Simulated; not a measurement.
**Does relaxation matter for the field gradients of Ca2Si with Ag replacing Ca?**

Start: a supercell of Ca2Si (space group Pnma) built from a computed structure from the Materials Project (it need not be an observed phase), with all atoms left at the host's positions.

```cif
data_Ca15Si8Ag
_symmetry_space_group_name_H-M 'Cm'
_symmetry_Int_Tables_number 8
_cell_length_a 15.2109
_cell_length_b 9.6643
_cell_length_c 11.7999
_cell_angle_alpha 90.000
_cell_angle_beta 130.131
_cell_angle_gamma 90.000
loop_
_atom_site_label
_atom_site_type_symbol
_atom_site_symmetry_multiplicity
_atom_site_Wyckoff_symbol
_atom_site_fract_x
_atom_site_fract_y
_atom_site_fract_z
Ag Ag 2 a 0.1646 0.0000 0.9249
Ca2 Ca 2 a 0.6646 0.0000 0.9249
Ca3 Ca 4 b 0.0854 0.2500 0.0751
Ca5 Ca 2 a 0.7397 0.0000 0.5751
Ca6 Ca 2 a 0.2397 0.0000 0.5751
Ca7 Ca 4 b 0.5103 0.2500 0.4249
Ca9 Ca 4 b 0.2762 0.7500 0.8214
Ca11 Ca 2 a 0.4738 0.0000 0.1786
Ca12 Ca 2 a 0.4738 0.5000 0.1786
Ca13 Ca 4 b 0.9547 0.7500 0.6786
Ca15 Ca 2 a 0.7953 0.0000 0.3214
Ca16 Ca 2 a 0.7953 0.5000 0.3214
Si17 Si 4 b 0.6965 0.7500 0.3960
Si19 Si 2 a 0.0535 0.0000 0.6040
Si20 Si 2 a 0.0535 0.5000 0.6040
Si21 Si 4 b 0.3005 0.2500 0.1040
Si23 Si 2 a 0.9495 0.0000 0.8960
Si24 Si 2 a 0.4495 0.0000 0.8960
```

One atom of each set is listed; the run and its k-mesh use a cell of 24 atoms with edges of 10.23, 11.80, 9.01 Å.

The numbers come from a DFT calculation (PBE, plane waves and PAW, scalar-relativistic, 420 eV cutoff, Γ-centred 3×3×3 k-points, Fermi–Dirac smearing 0.01 eV, cell charge -1).

The largest force at the start is 0.53 eV/Å. Relaxing the ions at fixed cell moves them by 0.369 Å at most (atom 1, Ag) and 0.182 Å rms. End positions:

Ag (0.1628, 0.0000, 0.9546)
Ca2 (0.6637, 0.0000, 0.9183)
Ca3 (0.0850, 0.2474, 0.0711)
Ca5 (0.7303, 0.0000, 0.5780)
Ca6 (0.2558, 0.0000, 0.5699)
Ca7 (0.5114, 0.2533, 0.4253)
Ca9 (0.2699, 0.7836, 0.8237)
Ca11 (0.4639, 0.0000, 0.1700)
Ca12 (0.4692, 0.5000, 0.1677)
Ca13 (0.9643, 0.7781, 0.6915)
Ca15 (0.7915, 0.0000, 0.3218)
Ca16 (0.7933, 0.5000, 0.3063)
Si17 (0.6981, 0.7556, 0.3945)
Si19 (0.0663, 0.0000, 0.6119)
Si20 (0.0422, 0.5000, 0.5973)
Si21 (0.2989, 0.2441, 0.1014)
Si23 (0.9501, 0.0000, 0.8906)
Si24 (0.4555, 0.0000, 0.8987)

```
site  moved (Å)                                             first shell before                                                                   first shell after  V_zz before (10²¹ V/m²)  η before
  Ag      0.369                       4 Si at 2.99–3.06 Å, 8 Ca at 3.54–3.72 Å                                            4 Si at 2.81–3.30 Å, 8 Ca at 3.25–3.56 Å                    -1.09      0.96
 Ca2      0.070                       4 Si at 2.99–3.06 Å, 8 Ca at 3.54–3.72 Å                                                                 4 Si at 2.96–3.05 Å                     1.00      0.15
 Ca3      0.050       4 Si at 2.99–3.06 Å, 7 Ca at 3.54–3.72 Å, 1 Ag at 3.63 Å                            4 Si at 2.97–3.04 Å, 1 Ag at 3.33 Å, 7 Ca at 3.48–3.68 Å                     1.16      0.23
 Ca5      0.168                       4 Si at 2.99–3.06 Å, 8 Ca at 3.54–3.72 Å                                                                 4 Si at 2.98–3.02 Å                     1.39      0.35
 Ca6      0.288                       4 Si at 2.99–3.06 Å, 8 Ca at 3.54–3.72 Å                                       4 Si at 2.97–3.22 Å; also 3 Ca at 3.51–3.54 Å                     0.99      0.12
 Ca7      0.035                       4 Si at 2.99–3.06 Å, 8 Ca at 3.54–3.72 Å                                                                 4 Si at 2.98–3.09 Å                     1.37      0.79
 Ca9      0.344  3 Si at 3.11–3.25 Å; also 4 Ca at 3.54–3.60 Å, 2 Si at 3.56 Å                            3 Si at 3.02–3.20 Å; also 1 Ca at 3.54 Å, 1 Si at 3.59 Å                     1.00      0.73
Ca13      0.299  3 Si at 3.11–3.25 Å; also 4 Ca at 3.54–3.60 Å, 2 Si at 3.56 Å                           6 Si at 3.13–4.20 Å, 1 Ag at 3.36 Å, 10 Ca at 3.59–4.41 Å                     0.66      0.81
Ca16      0.160  3 Si at 3.11–3.25 Å; also 5 Ca at 3.54–3.60 Å, 2 Si at 3.56 Å  5 Si at 3.06–3.42 Å, 1 Ag at 3.25 Å, 5 Ca at 3.48–3.60 Å; also 2 Ca at 3.83–4.07 Å                     0.95      0.34
Si17      0.067                                            9 Ca at 2.99–3.56 Å                                                                 9 Ca at 2.97–3.66 Å                     0.46      0.43
Si19      0.152                            8 Ca at 2.99–3.56 Å, 1 Ag at 2.99 Å                                                 8 Ca at 2.98–3.28 Å, 1 Ag at 3.30 Å                     2.86      0.43
Si20      0.135                                            9 Ca at 2.99–3.56 Å                                            7 Ca at 2.96–3.40 Å; also 2 Ca at 3.84 Å                     0.56      0.50
Si21      0.062                            1 Ag at 2.99 Å, 8 Ca at 2.99–3.56 Å                                                 1 Ag at 2.87 Å, 8 Ca at 3.02–3.64 Å                     2.59      0.65
Si23      0.070                            8 Ca at 2.99–3.56 Å, 1 Ag at 3.06 Å                                                 1 Ag at 2.81 Å, 8 Ca at 2.97–3.59 Å                     2.59      0.01
```

(1) How do the gradients change?

## Answers

(1) 

```tsv
site	V_zz after	η after	change of V_zz
Ag	6.20	0.20	–
Ca2	1.04	0.11	+0.04
Ca3	1.11	0.60	-0.05
Ca5	-0.61	0.42	–
Ca6	2.04	0.13	+1.05
Ca7	-1.50	0.69	–
Ca9	1.44	0.30	–
Ca13	1.52	0.15	+0.86
Ca16	-0.35	0.25	–
Si17	0.97	1.00	+0.51
Si19	3.11	0.76	+0.25
Si20	-0.30	0.01	–
Si21	2.83	0.38	+0.24
Si23	2.95	0.11	+0.36
```

The largest change of V_zz along a kept axis is on Ca6, from 0.99 to 2.04. The whole tensor moves most on Ag, by 5.83 along its most changed direction. In per cent, |V_zz| changes by -4 to +132 on Ca, +9 to +14 on Si (all sites that start above 0.5, bar those whose gradient vanishes or changes sign or whose main axis turns by over 40°). Where |V_zz| stays above 0.1 and the axes keep their order, η moves most on Ca13, from 0.81 to 0.15. On Ca2, Ca6 V_xx and V_yy change places (or their axes turn by over 50°), so the two values of η hide a larger change. On Ca5, Ca7, Ag, Ca9, Ca16, Si20 the largest principal value lies along another axis in the second run, so the two V_zz can't be compared directly. The table leaves out 4 of the 18 sites, with |V_zz| up to 1.52; their tensors move by 0.79 at most along any direction. The statements above cover all sites. The host's own positions weren't relaxed first, so part of the change far from the defect can be the host's relaxation.

The defect repeats with the cell of 24 atoms, so it feels its images: sites between two images don't show the values beside a lone defect, and zeros or small values of η there can come from the images' arrangement. Ca and Si carry a gradient in the pure host already, so the values there aren't the defect's effect alone. A uniform background compensates the cell's charge. Without spin–orbit coupling (the program notes it for Ag) the gradients can shift by some per cent, and by up to a factor of two, as the program warns. With a gap of 0.1 eV on this mesh, small gradients can still move by 0.1 × 10²¹ V/m² or more as the k-mesh gets denser.
Before: The neighbours have not yet relaxed around the defect (largest force 0.53 eV/Å), so a real crystal will differ.
After: The relaxation keeps the site symmetry m of the start, so the impurity can move only within its mirror plane; a start off the site could end lower.

Of two timed runs behind this (inputs of 24 atoms), the shorter took 3.2 min of wall time and the longer 12 min, on one thread of Arm Neoverse V1. Launch command: `dft run input.yaml --threads 1 --pin off --max-ram 3072MiB --backend cpu --events-out ev --progress --plain --runs-dir out`. The machines were shared, and the program was a development build.
